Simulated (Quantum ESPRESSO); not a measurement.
The system is V.

```
V
1.0
     2.60429    0.00000    0.00000
    -1.30215    2.25538    0.00000
     0.00000    0.00000    4.72334
V
2
Direct
  0.33333 0.66667 0.25000
  0.66667 0.33333 0.75000
```

This isn't the form of V at room conditions, which is bcc.

Base run:

| Item | Value |
| --- | --- |
| Program | Quantum ESPRESSO 7.5 |
| Functional | PBEsol |
| Potentials or basis | GBRV 1.5 PBEsol |
| Cutoff | 612 eV |
| Density cutoff | 4898 eV |
| k mesh | 12 × 12 × 6 |
| Occupations | fermi-dirac, width 0.05 eV |
| Spin | collinear spin, antiferromagnetic start |
| Starting moments | [2.0, -2.0] μB |
| Hubbard terms | V d U = 1 eV |

Its results: band gap on the k mesh none (metal or under the smearing width); pressure -6.5 GPa; net moment 0.00 μB per cell.

Problem. The run is repeated on the same cell with these changes: hubbard terms from V d U = 1 eV to V d U = 6 eV. What comes out?

Solution. Band gap on the k mesh none (metal or under the smearing width); pressure 47.7 GPa; net moment 0.00 μB per cell; site moments V +3.06, -3.06 μB.

Caveats: the U is typed as a test and isn't derived for this compound; the pressure on the cell as given is tens of GPa (some runs).

Timing: of two timed runs behind this (PBEsol+U single point; inputs of 2 atoms), the shorter needed 24 s of wall time and the longer 29 s, on 2 MPI ranks of Intel Xeon 6975P-C (Granite Rapids). Launch command: `OMP_NUM_THREADS=1 mpirun -n 2 pw.x -nk 2 -in pw.in > pw.out`. The hosts were shared with other jobs, which can slow a run.
